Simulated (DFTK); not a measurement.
Input of a DFTK 0.8.2 run:

Contents of run.jl:

```julia
using DFTK
using PseudoPotentialData
using Unitful, UnitfulAtomic
using LinearAlgebra, Printf
include("save.jl")
disable_threading()

lines     = readlines("SnTe.xyz")
cell_ang  = reshape(parse.(Float64, split(match(r"Lattice=\"([^\"]+)\"", lines[2])[1])), 3, 3)
lattice   = austrip(1u"Å") * cell_ang
symbols   = [Symbol(split(l)[1]) for l in lines[3:end]]
positions = [round.(cell_ang \ parse.(Float64, split(l)[2:4]); digits=9) for l in lines[3:end]]
pseudopotentials = PseudoFamily("cp2k.nc.sr.pbe.v0_1.semicore.gth")
elements = Dict(s => ElementPsp(s, pseudopotentials) for s in unique(symbols))
atoms    = [elements[s] for s in symbols]

build_model(lattice, positions; symmetries=true) =
    model_DFT(lattice, atoms, positions;
              functionals=r2SCAN(),
              temperature=austrip(0.05u"eV"),
              smearing=Smearing.FermiDirac(),
              symmetries)
Ecut  = 35.0  # hartree
kgrid = [5, 5, 5]
tol   = 1e-6
to_GPa = ustrip(uconvert(u"GPa", 1u"hartree/bohr^3"))

results["points"] = []
for scale in [0.94, 0.96, 0.98, 1.0, 1.02, 1.04, 1.06]
    println("\n=== scale = ", scale)
    model = build_model(cbrt(scale) * lattice, positions)
    basis = PlaneWaveBasis(model; Ecut, kgrid)
    t0 = time()
    scfres = self_consistent_field(basis;
                                   tol,
                                   nbandsalg=AdaptiveBands(model; n_bands_converge=10),
                                   solver=ScfAndersonSolver())
    seconds = time() - t0
    @printf "SCF: %d iterations, %.1f s\n" scfres.n_iter seconds
    forces = compute_forces_cart(scfres)
    stress = compute_stresses_cart(scfres)
    @printf "V = %.5f Å^3  F = %.8f Ha  max force = %.5f eV/Å  p = %.4f GPa\n" ustrip(auconvert(u"Å^3", model.unit_cell_volume)) scfres.energies.total ustrip(auconvert(u"eV/Å", maximum(norm, forces))) (-tr(stress) / 3 * to_GPa)
    push!(results["points"], save_scf!(scfres; forces, stress, d=Dict{String,Any}("seconds" => seconds, "n_matvec" => get(scfres, :n_matvec, 0))))
end

# third-order Birch-Murnaghan fit in x = V^(-2/3)
V = [0.94, 0.96, 0.98, 1.0, 1.02, 1.04, 1.06] * abs(det(lattice))
E = [p["total"] for p in results["points"]]
x = V .^ (-2 / 3)
c = [x .^ 0 x x .^ 2 x .^ 3] \ E
Δ = c[3]^2 - 3c[2] * c[4]
if Δ > 0
    x0 = (-c[3] + sqrt(Δ)) / 3c[4]
    B0 = 4 / 9 * x0^(7 / 2) * (2c[3] + 6c[4] * x0)
    @printf "V0 = %.4f Å^3  B0 = %.2f GPa\n" ustrip(auconvert(u"Å^3", x0^(-3 / 2))) B0 * to_GPa
end
```

The input SnTe.xyz:

```xyz
2
Lattice="0.0000000000 3.1508500000 3.1508500000 3.1508500000 0.0000000000 3.1508500000 3.1508500000 3.1508500000 0.0000000000" Properties=species:S:1:pos:R:3 pbc="T T T"
Te     3.1508500000      3.1508500000      3.1508500000
Sn     0.0000000000      0.0000000000      0.0000000000
```

Potentials or basis: cp2k.nc.sr.pbe.v0_1.semicore.gth (PBE, GTH).

Run with:

```bash
$ julia --threads=1 run.jl  # save.jl only writes the numbers to a file and isn't shown; printed stress counts tension as positive; times include loading and compiling
```

**Question.** Predict the bulk modulus.

**Answer.** 42 GPa (rough).

**Question.** What does it give for the equilibrium volume?

**Answer.** 33.17 Å³/atom (rough: see the caveat).

Energy against volume, from the lowest point:
| volume (Å³/atom) | energy (meV/atom) |
| --- | --- |
| 29.404 | 68.41 |
| 30.030 | 45.91 |
| 30.656 | 28.43 |
| 31.281 | 15.51 |
| 31.907 | 6.71 |
| 32.532 | 1.66 |
| 33.158 | 0.00 |

Caveat: the minimum lies near or beyond the end of the volumes run; this odd mesh misses L, where the gap lies, so gap, dielectric constants and Born charges aren't listed; GTH potentials come without recommended cutoffs, and this one wasn't checked for convergence; the potentials were made for another functional, which shifts forces and pressure. Spin-orbit coupling is left out, which matters for the levels of Te.

A run of the r2SCAN equation of state behind this (2 atoms in its input) needed 7 min on one thread of Intel Xeon 6975P-C (Granite Rapids). The host was shared, so the time is rough.
